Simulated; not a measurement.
What strain does to HfSeS (P3m1)

A 3-atom cell of HfSeS (P3m1) from a materials database, relaxed with r2SCAN+rVV10 in a PAW code. Space group P3m1 (No. 156), trigonal; a = 3.690 Å, c = 6.049 Å in the conventional setting, 23.78 Å³ an atom. Hf has 3 S at 2.54 Å and 3 Se at 2.67 Å; Se has 3 Hf at 2.67 Å; S has 3 Hf at 2.54 Å.

The axes x, y and z are those of this cell:
```
Hf Se S
1.0
     3.69017    0.00000    0.00000
    -1.84508    3.19578    0.00000
     0.00000    0.00000    6.04863
Hf Se S
1 1 1
Direct
  0.66667 0.33333 0.98787
  0.00000 0.00000 0.25352
  0.33333 0.66667 0.75861
```

Unstrained: With PBE the valence top lies at Γ and the conduction bottom at L, 0.702 eV higher; the smallest vertical gap, at Γ, is 1.609 eV. r2SCAN gives an indirect gap of 1.030 eV, from Γ to L; the least direct gap is 1.931 eV at Γ. With HSE06 the valence top lies at Γ and the conduction bottom at L, 1.430 eV higher; the smallest vertical gap, at Γ, is 2.452 eV. Meshes: PBE 12×12×4, r2SCAN 12×12×4, HSE06 6×6×4. Strains are changes of length per length. After each strain the atoms were relaxed again with r2SCAN+rVV10 within the symmetry that the strain leaves, so tilts or polar shifts that break it weren't tested; points keep the names that they have in the unstrained zone. (Simulation; spin polarisation is off.)

Changes of the least gap in eV (an overlap counts as a negative gap):
```json
{"strain": "uniaxial -5.95 % along x", "volume change (%)": "-5.9", "space group": "Cm", "PBE": "-0.830", "r2SCAN": "-0.881", "HSE06": "–"}
```

Uniaxial -5.95 % along x, other directions held. PBE: gap 0.70 before, none (overlap 0.13) after (eV); it has closed. r2SCAN: the gap goes from 1.030 to 0.149 eV (-0.881 eV); so small a gap is at the limit of these settings; with r2SCAN the top three valence levels at Γ, grouped 2+1 from the top over 132 meV, become 1+1+1 over 672 meV. Stress change with PBE, compression positive: xx +9.05, yy +1.76, zz +1.02, yz -0.37 GPa.

Spin-orbit coupling is left out, which matters wherever the heavy atoms make up the band edges.

Overlapping bands make a metal at that level, for which these meshes are coarse; small forces, stresses and energy differences are uncertain. A small overlap in a semilocal functional can be an artefact that a hybrid or GW lifts.

The meshes of the hybrids are coarse, so their gaps aren't converged to the digits shown.

The splittings at Γ are without spin-orbit coupling, which regroups them where it is of like size or larger.

Wall-clock times with 3 atoms in the input: PBE single point (2 runs), 5.3 to 19 s each; r2SCAN single point (2 runs), 11 to 36 s each; HSE06 single point, 99 s. They ran on 4 threads of Arm Neoverse N1 or Arm Neoverse V1. Launch command of the longest: `dft run input.yaml --threads 4 --pin off --max-ram 4608MiB --backend cpu --events-out ev --progress --plain --runs-dir out`. Each time covers all that its run computed. The hosts were shared, and the program was a development build.
